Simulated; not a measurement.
# TiO2 (Anatase): the effect of functional

The system is TiO2 (Anatase).

```
CELL_PARAMETERS angstrom
-1.89210 1.89210 4.75730
1.89210 -1.89210 4.75730
1.89210 1.89210 -4.75730
ATOMIC_POSITIONS crystal
Ti 0.75000 0.25000 0.50000
Ti 0.00000 0.00000 0.00000
O 0.79190 0.79190 0.00000
O 0.54190 0.04190 0.50000
O 0.95810 0.45810 0.50000
O 0.20810 0.20810 0.00000
```

Alike in all runs:

- Program: an electronic-structure code
- Task: band structure
- Potentials or basis: all-electron LAPW, scalar-relativistic
- Cutoff: 384 eV (chosen from the basis error)
- Basis error allowed: 0.002 eV/atom
- k mesh: 10 × 10 × 10
- Occupations: fermi-dirac, width 0.05 eV
- Spin: no spin polarisation

One run gave: gap on the mesh 2.08 eV; pressure -1.1 GPa; largest force 0.01 eV/Å. Which functional did it use?
A. LDA
B. PBEsol
C. r2SCAN
D. PBE

B.

```tsv
functional	gap on the mesh (eV)	pressure (GPa)	largest force (eV/Å)
PBEsol	2.08	-1.1	0.01
LDA	2.03	-6.5	0.12
r2SCAN	2.51	0.4	0.01
PBE	2.13	5.2	0.11
```

Wall times with 6 atoms in the input: PBEsol band structure, 47 s; LDA band structure, 48 s; r2SCAN band structure, 50 s; PBE band structure, 53 s. They ran on 4 threads of Arm Neoverse V1. Each time covers all that its run computed. The hosts were shared, and the program was a development build.
